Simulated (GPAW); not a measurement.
# BN (P1) in GPAW: reference runs

How does BN come out in PBE? The cell is run as given.

All numbers are computed with GPAW 26.7.0; they aren't measurements. Logs are shortened: lines on timing, memory, paths and dates and some standing lists are left out, and cuts for length are marked. The log counts tension as positive stress, the text compression.

### Step 1. The cell of the first run

The typed cell holds 2 atoms: a = 2.846 Å, b = 2.565 Å, c = 2.364 Å, α = 54.54°, β = 65.74°, γ = 56.38°.

The cell comes from a database or a generator and needn't be the stable form of this composition.

### Step 2. Single point, PBE (cell sheared at random, sigma 0.1, atoms nudged by 0.01 Å)

run.py

```python
from ase import Atoms
from ase.dft.bandgap import bandgap
from ase.io import write
from ase.units import Bohr, GPa
from gpaw import GPAW, PW
from gpaw.elf import elf_from_dft_calculation

atoms = Atoms(['B', 'N'],
              cell=[[-0.16677733, 1.82453553, 2.17833454],
                    [1.74589359, 0.13819903, 1.87335818],
                    [1.7792443, 1.55290988, 0.10484832]],
              scaled_positions=[[0.00435072, 0.99683766, 0.99671018],
                                [0.74564928, 0.75316234, 0.75328982]],
              pbc=True)

calc = GPAW(mode=PW(800),
            xc='PBE',
            kpts={'size': (11, 14, 14), 'gamma': True},
            occupations={'name': 'fermi-dirac', 'width': 0.05},
            nbands=11,
            convergence={'density': 1e-05, 'energy': 1e-05},
            maxiter=150,
            txt='gpaw.txt')
atoms.calc = calc
energy = atoms.get_potential_energy()
forces = atoms.get_forces()
stress = atoms.get_stress()
calc.write('gs.gpw')
write('result.traj', atoms)
print(f'Energy: {energy:.6f} eV')
print('Forces (eV/A):')
print(forces.round(4))
print('Stress (GPa):', (stress / GPa).round(3))
print('Fermi level:', round(calc.get_fermi_level(), 4), 'eV')
print(f'Gap: {bandgap(calc)[0]:.4f} eV, direct: {bandgap(calc, direct=True)[0]:.4f} eV')

# fields on the real-space grid
write('density.cube', atoms, data=calc.get_pseudo_density() * Bohr**3)
write('potential.cube', atoms, data=calc.get_electrostatic_potential())
write('elf.cube', atoms, data=elf_from_dft_calculation(calc).data)
```

Potentials or basis: GPAW PAW data sets (gpaw-data 1.2.1), pw.

The run is started by

```bash
$ OMP_NUM_THREADS=1 python run.py
```

gpaw.txt:

```text
__  _  _
 | _ |_)|_||  |
 |__||  | ||/\| - 26.7.0

Input parameters:
  mode=PW(ecut=800.0),
  convergence={'density': 1e-05, 'energy': 1e-05},
  kpts=MonkhorstPack(size=(11, 14, 14), gamma=True),
  maxiter=150,
  nbands=11,
  occupations=Occupations(name='fermi-dirac', width=0.05),
  xc=XC(name='PBE')

Diagonalizing LCAO Hamiltonian
Converting LCAO to pw mode

        N
         B

Atoms  # Å, Bohr magnetons
|   | symbol |        x |        y |        z |    initial magnetic moments |
|---|--------|----------|----------|----------|-----------------------------|
| 0 |      B | 3.513038 | 1.693501 | 1.981415 | ( 0.0000,  0.0000,  0.0000) |
| 1 |      N | 2.530871 | 2.634341 | 3.114198 | ( 0.0000,  0.0000,  0.0000) |

Unit cell  # Å
| periodic |         x |        y |        z |  lengths |    angles |
|----------|-----------|----------|----------|----------|-----------|
|      yes | -0.166777 | 1.824536 | 2.178335 | 2.846381 | 54.535168 |
|      yes |  1.745894 | 0.138199 | 1.873358 | 2.564511 | 65.736944 |
|      yes |  1.779244 | 1.552910 | 0.104848 | 2.363944 | 56.378780 |

Number of symmetries: 1
Symmetry operations  # r_c * U_cc + t_c -> r_c
|   | kind |            matrix            |
|---|------|------------------------------|
| 0 |  E   |  1, 0, 0,  0, 1, 0,  0, 0, 1 |

BZ-sampling:
  Number of BZ points: 2156
  Number of IBZ points: 1080

  Monkhorst-Pack size: [11, 14, 14]
  Monkhorst-Pack shift: [0.0, 0.03571428571428571, 0.03571428571428571]

K-points  # in reciprocal-cell coordinates
|      |                                coordinates |     weight |
|------|--------------------------------------------|------------|
|    0 | (  0.00000000,   0.00000000,   0.00000000) | 0.00046382 |
|    1 | (  0.00000000,   0.00000000,   0.07142857) | 0.00092764 |
|    2 | (  0.00000000,   0.00000000,   0.14285714) | 0.00092764 |
|    3 | (  0.00000000,   0.00000000,   0.21428571) | 0.00092764 |
|    4 | (  0.00000000,   0.00000000,   0.28571429) | 0.00092764 |
|    5 | (  0.00000000,   0.00000000,   0.35714286) | 0.00092764 |
|    6 | (  0.00000000,   0.00000000,   0.42857143) | 0.00092764 |
|    7 | (  0.00000000,   0.00000000,   0.50000000) | 0.00046382 |
|    8 | (  0.00000000,   0.07142857,  -0.42857143) | 0.00092764 |
|    9 | (  0.00000000,   0.07142857,  -0.35714286) | 0.00092764 |
|  ... |                                            |            |
| 1079 | (  0.45454545,   0.50000000,   0.50000000) | 0.00092764 |

Plane wave coefficients: 610
Cutoff: 800.0 eV

Spin-components: 1 (collinear spins)
Bands:           11
Projectors:      10
Spin-degeneracy: 2
Datatype:        complex128

Density:
  Valence electrons: 8.0
  Components: 1
  Grid points: [20 18 16]
  Charge: 0.0  # |e|

Potential:
  Grid points: [20 18 16]

species:
  B:
    name:    Boron
    Z:       5.0
    valence: 3
    core:    2
    charge:  0.0  # [|e|]
    compensation charges:
      type: gauss
      rc: 0.20  # [Å]
      lmax: 2
    cutoffs:
      filter: 1.14  # [Å]
      core: 1.38  # [Å]
    projectors
    | kind |    occ | energy [eV] | rcut [Å] |
    |------|--------|-------------|----------|
    |   2s |  2.000 |      -9.443 |    0.635 |
    |   2p |  1.000 |      -3.606 |    0.635 |
    |    s |        |      17.768 |    0.635 |
    |    p |        |      23.605 |    0.635 |
    |    d |        |       0.000 |    0.635 |

    Using partial waves for B as LCAO basis

  N:
    name:    Nitrogen
    Z:       7.0
    valence: 5
    core:    2
    charge:  0.0  # [|e|]
    compensation charges:
      type: gauss
      rc: 0.18  # [Å]
      lmax: 2
    cutoffs:
      filter: 1.11  # [Å]
      core: 0.96  # [Å]
    projectors
    | kind |    occ | energy [eV] | rcut [Å] |
    |------|--------|-------------|----------|
    |   2s |  2.000 |     -18.583 |    0.603 |
    |   2p |  3.000 |      -7.089 |    0.529 |
    |    s |        |       8.629 |    0.603 |
    |    p |        |      20.123 |    0.529 |
    |    d |        |       0.000 |    0.577 |

    Using partial waves for N as LCAO basis

Reference energy: -2151.211071  # eV

eigensolver:
  PPCG
  Converge bands: occupied
  niter=2

density mixing:
  MSR1-Mixer
  Pratt-step length: 0.05
  Maximum mixing coefficient: 0.75
  Old densities: 10
  SVD Regularization: 0.005
  Good broyden scale: 1.0
  Trust region scale: 1.0
  Backstep threshold: 4.0
  History deletion threshold: 6.0
  Fourier metric: weight=20.0, sigma=0.015

occupation numbers:
  Fermi-Dirac:
    width: 0.0500  # eV

poisson solver:
  ecut: 6400.0  # eV

xc functional:
[... 9 lines left out ...]
|iter     | |      energy | eigst |  dens |
|---------|-|-------------|-------|-------|
|iter:   1| |  -17.098088 | +0.17 |       |
|iter:   2| |  -16.865935 | -2.00 | -0.71 |
|iter:   3| |  -15.995129 | -1.30 | -0.75 |
|iter:   4| |  -15.982806 | -2.73 | -1.37 |
|iter:   5| |  -15.982389 | -3.41 | -1.79 |
|iter:   6| |  -15.982504 | -4.95 | -2.48 |
|iter:   7| |  -15.982506 | -6.73 | -3.34 |
|iter:   8| |  -15.982506c| -7.88c| -3.97 |
|iter:   9| |  -15.982506c| -7.84c| -4.72 |
|iter:  10| |  -15.982506c| -9.07c| -5.59c|

Converged in 10 steps
Energy contributions relative to reference atoms: (reference = -2151.211071)

Energy contributions:
  Kinetic:          20.933433
  Coulomb:         -18.148614
  Zero:              0.098204
  External:          0.000000
  Xc:              -18.865529
  Entropy:          -0.000000
  Spinorbit:         0.000000
  ----------------------------
  Free energy:     -15.982506
  Extrapolated:    -15.982506

dipole moment: (7.769486, 1.402993, 1.620736)  # |e|*Ang

Fermi level: 12.506
Eigenvalues  # (at kpt = [0.000, 0.000, 0.000])
| band index |      eig [eV] | occ [0-2] |
|------------|---------------|-----------|
|          0 |       -10.144 |     2.000 |
|          1 |         9.164 |     2.000 |
|          2 |        10.095 |     2.000 |
|          3 |        11.874 |     2.000 |
|          4 |        14.045 |     0.000 |
|          5 |        19.011 |     0.000 |
|          6 |        22.895 |     0.000 |
|          7 |        25.263 |     0.000 |
|          8 |        34.638 |     0.000 |
|          9 |        34.885 |     0.000 |
|         10 |        37.082 |     0.000 |

Gap: 1.256 eV
Transition (v -> c):
  (s=0, k=0, n=3, [0.00, 0.00, 0.00]) -> (s=0, k=981, n=4, [0.45, 0.00, 0.50])
Direct/indirect transitions are different
Direct gap: 2.171 eV
Transition at: (s=0, k=0, n=3, [0.00, 0.00, 0.00])

Forces  # eV/Ang
|        x |        y |        z |
|----------|----------|----------|
|  0.52892 | -0.31353 | -1.36162 |  # B    0
| -0.52917 |  0.31346 |  1.36160 |  # N    1

Stress tensor  # eV/Ang^3
|         x |         y |         z |
|-----------|-----------|-----------|
| -0.106439 | -0.204067 | -0.219380 |
| -0.204067 | -0.499893 |  0.649730 |
| -0.219380 |  0.649730 |  0.079144 |

# Writing to gs.gpw (mode='')
```

stdout:

```text
Energy: -15.982506 eV
Forces (eV/A):
[[ 0.5289 -0.3135 -1.3616]
 [-0.5292  0.3135  1.3616]]
Stress (GPa): [-17.053 -80.092  12.68  104.098 -35.149 -32.695]
Fermi level: 12.5062 eV
Gap: 1.2565 eV, direct: 2.1711 eV
```

Wall time 64 s (1 thread of AMD EPYC 9R45 (Zen 5), shared host); peak memory 0.39 GiB.

What came out:

* Free energy: -15.9825 eV
* Pressure: 28.2 GPa
* Largest force: 1.494 eV/Å
* Band gap on the k mesh: 1.26 eV, indirect (least direct gap 2.17 eV)

Forces on the atoms (eV/Å):
```
B    0.529 -0.314 -1.362
N   -0.529  0.313  1.362
```

Levels at points of the mesh, in eV from the valence-band top:
```
           k point  band 1  band 2  band 3  band 4  band 5  band 6  band 7
(0.00, 0.00, 0.00)  -22.02   -2.71   -1.78    0.00    2.17    7.14   11.02
(0.00, 0.00, 0.50)  -16.45  -11.83   -5.44   -2.26    5.33    7.83   10.18
(0.00, 0.50, 0.00)  -16.59  -11.84   -5.71   -2.54    2.71    9.41   12.03
(0.00, 0.50, 0.50)  -16.72  -10.89   -7.68   -3.24    1.57   11.88   13.60
```

Caveat: the pressure on the cell as given is tens of GPa; an odd mesh through Γ misses points on the zone boundary, where band edges often lie; forces of over 1 eV/Å show positions far from the minimum, so gaps and moduli don't describe the material at rest.
